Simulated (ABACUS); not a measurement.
The system is AlIr.

```xyz
2
Lattice="2.9946 0.0000 0.0000 0.0000 2.9946 0.0000 0.0000 0.0000 2.9946" Properties=species:S:1:pos:R:3 pbc="T T T"
Ir    1.4973    1.4973    1.4973
Al    0.0000    0.0000    0.0000
```

The cell comes from a database or a generator and needn't be the stable form of this composition.

| Item | Value |
| --- | --- |
| Program | ABACUS 3.10.1 |
| Task | single point |
| Functional | PBE |
| Potentials or basis | PseudoDojo NC SR 0.4.1 PBE standard |
| Cutoff | 925 eV |
| Density cutoff | 3701 eV |
| Basis | plane waves |
| k mesh | 9 × 9 × 9 |
| Occupations | fermi-dirac, width 0.05 eV |
| Spin | no spin polarisation |

On this cell: pressure 4.5 GPa; largest force zero by symmetry; band gap on the k mesh none (metal or under the smearing width).

The same run follows on a disturbed copy (atoms moved at random, drawn with an rms of 0.05 Å):

```
Ir Al
1.0
     2.99455    0.00000    0.00000
     0.00000    2.99455    0.00000
     0.00000    0.00000    2.99455
Ir Al
1 1
Direct
  0.51315 0.50354 0.48606
  0.01366 0.99960 0.00045
```

Q: What changes?

A: The energy (extrapolated to zero smearing) moves by +3.8 meV/atom; pressure 4.7 GPa; largest force 0.338 eV/Å; band gap on the k mesh none (metal or under the smearing width).

Forces on the atoms (eV/Å):
```
Ir   0.012 -0.089  0.325
Al  -0.012  0.089 -0.325
```

Stress tensor (GPa, compression positive):
```
 4.74  0.00  0.01
 0.00  4.73 -0.10
 0.01 -0.10  4.64
```

Run times: of two timed runs behind this (PBE single point; inputs of 2 atoms), the shorter needed 3.3 s of wall time and the longer 24 s, on 4 MPI ranks of Intel Xeon 6975P-C (Granite Rapids). Launch command: `OMP_NUM_THREADS=1 mpirun -np 4 abacus > log`. The hosts were shared with other jobs.
